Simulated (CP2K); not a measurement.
LaSb:

```
La Sb
1.0
     4.58912    0.00000    0.00000
     2.29456    3.97430    0.00000
     2.29456    1.32477    3.74700
La Sb
1 1
Cartesian
  0.0000 0.0000 0.0000
  4.5891 2.6495 1.8735
```

- Program: CP2K 2026.2
- Task: single point
- Functional: PBEsol
- Potentials or basis: GTH_POTENTIALS La GTH-PBE-q11; POTENTIAL_UZH Sb GTH-PBE-q5; TZVP-MOLOPT-SR-GTH, TZVP-MOLOPT-PBE-GTH basis
- Density cutoff: 6123 eV
- k mesh: 7 × 7 × 7
- Occupations: fermi-dirac, width 0.05 eV
- Spin: no spin polarisation

On this cell: pressure 0.3 GPa; largest force zero by symmetry; band gap on the k mesh none (metal or under the smearing width).

The same run follows on a disturbed copy (atoms moved at random, drawn with an rms of 0.05 Å):

```
CELL_PARAMETERS angstrom
4.58912 0.00000 0.00000
2.29456 3.97430 0.00000
2.29456 1.32477 3.74700
ATOMIC_POSITIONS crystal
La 0.99346 0.99185 0.01629
Sb 0.49396 0.49807 0.50221
```

Q: What does the disturbed cell give?

A: The energy (extrapolated to zero smearing) moves by +3.1 meV/atom; pressure 0.3 GPa; largest force 0.227 eV/Å; band gap on the k mesh none (metal or under the smearing width).

Forces on the atoms (eV/Å):
```
La  -0.065  0.025 -0.216
Sb   0.065 -0.025  0.216
```

Caveats: the potentials were made for another functional, which shifts forces and pressure; the basis of atomic orbitals isn't converged, which shifts pressures, moduli and gaps.

Of two timed runs behind this (PBEsol single point; inputs of 2 atoms), the shorter took 56 s of wall time and the longer 70 s, on one thread of Arm Neoverse V2. Launch command: `OMP_NUM_THREADS=1 cp2k.psmp -i lasb_scf.inp -o lasb_scf.out`. The hosts were shared with other jobs.
